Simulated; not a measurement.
ScRu under pressure

Computed with an electronic-structure code, DFT PBE, scalar-relativistic, plane waves, PAW. Run with 420 eV cutoff, 14×14×14 k-mesh, Gaussian smearing of 0.10 eV, no spin polarisation.

The relaxed crystal:

```yaml
crystal:
  lattice:
    - [3.21083, 0.00000, 0.00000]
    - [0.00000, 3.21083, 0.00000]
    - [0.00000, 0.00000, 3.21083]
  atoms:
    - { symbol: Sc, position: [0.50000, 0.50000, 0.50000] }
    - { symbol: Ru, position: [0.00000, 0.00000, 0.00000] }
```

Cell and atoms are relaxed at each pressure within the symmetry of the start, at zero temperature, so transitions that lower the symmetry aren't seen. The k-mesh given is that at zero pressure and may differ at others. a, b and c are the lengths of the cell vectors above.

```tsv
P (GPa)	V (Å³/atom)	V/V0	a (Å)	b (Å)	c (Å)
-2	16.79	1.014	3.226	3.226	3.226
0	16.55	1.000	3.211	3.211	3.211
2	16.32	0.986	3.196	3.196	3.196
5	16.01	0.967	3.176	3.176	3.176
10	15.55	0.940	3.145	3.145	3.145
20	14.80	0.894	3.093	3.093	3.093
40	13.68	0.827	3.013	3.013	3.013
```

(1) What bulk modulus and pressure derivative fit these points?

## Answers

(1) A third-order Birch–Murnaghan fit gives B0 = 142 GPa and B0' = 4.1.

Run times: 7 of the runs behind this (inputs of 2 atoms) took 17 to 41 s of wall time each (median 40 s), on one thread (processor not recorded). For example: PBE cell relaxation, 17 s. The program was a development build.
